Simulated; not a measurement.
Energy ranking of CaIn2As2 structures

Method: DFT PBE, scalar-relativistic, plane waves, PAW. Settings: cutoff 420 eV, Γ-centred meshes no coarser than 0.19 Å⁻¹ for metals and 0.3 Å⁻¹ for insulators (2π included), Gaussian smearing.

These are static lattice energies at zero pressure. The comparison covers the computed candidates alone. The k mesh leaves about 4 meV/atom of noise in metals. No run is spin-polarised.

```csv
#,started from,space group,atoms,V (Å³/atom),ΔE (meV/atom),gap on mesh (eV)
1,database cell,P6_3/mmc (No. 194),10,27.6,0,0.13
2,ThCr2Si2 type,I4/mmm (No. 139),5,26.3,265,0.00
```

The lowest structure: Space group P6_3/mmc (No. 194), hexagonal, a = 4.221 Å, c = 17.900 Å. Ca is coordinated by 6 As at 3.04 Å; In is coordinated by 3 As at 2.73 Å and 1 In at 2.83 Å; around As lie 3 In at 2.73 Å and 3 Ca at 3.04 Å. Its energy against the elements is -0.600 eV/atom. Formation energies are uncorrected and refer to the lowest elemental structures computed at the same level.

Space group P6_3/mmc (No. 194). a = 4.221 Å, b = 4.221 Å, c = 17.900 Å, α = 90.00°, β = 90.00°, γ = 120.00°
```json
{"atom": "Ca", "site": "2a", "symmetry": "-3m.", "x": "0.0000", "y": "0.0000", "z": "0.0000"}
{"atom": "In", "site": "4f", "symmetry": "3m.", "x": "0.3333", "y": "0.6667", "z": "0.1709"}
{"atom": "As", "site": "4f", "symmetry": "3m.", "x": "0.3333", "y": "0.6667", "z": "0.6019"}
```

The second: Space group I4/mmm (No. 139), tetragonal, a = 4.192 Å, c = 14.970 Å. Around Ca lie 8 As at 3.21 Å; In is coordinated by 4 In at 2.96 Å and 4 As at 3.27 Å; around As lie 1 As at 2.47 Å.

Problem. At what pressure would number 2, the only denser structure, take over if both were incompressible?

Solution. ΔE/ΔV is 265 meV/atom over 27.61 − 26.30 Å³/atom, about 32 GPa. This crude estimate ignores compression.

Time and hardware: 8 of the runs behind this needed 3.1 s to 4.7 min of wall time each (median 23 s), on one thread of various AMD EPYC and Arm Neoverse processors (where recorded). Launch command of the longest: `dft run input.yaml --threads 1 --pin off --max-ram 2560MiB --backend cpu --events-out ev --progress --plain --runs-dir out`. Some hosts were shared, and the program was a development build.
